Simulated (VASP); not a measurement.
The system is LaS.

```xyz
2
Lattice="0.0000 2.9416 2.9416 2.9416 0.0000 2.9416 2.9416 2.9416 0.0000" Properties=species:S:1:pos:R:3 pbc="T T T"
La    0.0000    0.0000    0.0000
S     2.9416    2.9416    2.9416
```

The cell is a database's computed one.

```yaml
Program: VASP 6.6.1
Task: relaxation of cell and atoms
Functional: LDA
Potentials_or_basis: VASP PAW LDA potentials, release 64 (La, S)
Cutoff: 600 eV
k_mesh: 12 × 12 × 12
Occupations: gaussian, width 0.1 eV
Spin: no spin polarisation
```

At the start: pressure -5.0 GPa; volume 25.45 Å³/atom.

Problem. Where does the relaxation end?

Solution. Over 6 steps the energy falls by 24.2 meV/atom and the volume is 23.98 Å³/atom (-5.8 %); space group Fm-3m (No. 225, to 0.05 Å).

Step by step:
```
step  energy change (eV)  largest force (eV/Å)  pressure (GPa)  volume (Å³)
   1              0.0000                0.0000           -4.97        50.91
   2             -0.0003                0.0000            6.13        45.31
   3             -0.0484                0.0000           -0.06        47.98
   4             -0.0484                0.0000            0.05        47.92
   5             -0.0484                0.0000           -0.04        47.97
   6             -0.0484                0.0000            0.01        47.95
```

Final structure:
```xyz
2
Lattice="0.0000 2.8836 2.8836 2.8836 0.0000 2.8836 2.8836 2.8836 0.0000" Properties=species:S:1:pos:R:3 pbc="T T T"
La    0.0000    2.8836    2.8836
S     2.8836    2.8836    2.8836
```

Cost: the LDA cell relaxation behind this (2 atoms in its input) took 5.6 min of wall time on one MPI rank of Intel Xeon 6975P-C (Granite Rapids). Launch command: `mpirun -np 1 vasp_std > vasp.out`. The host was shared, so the time is rough.
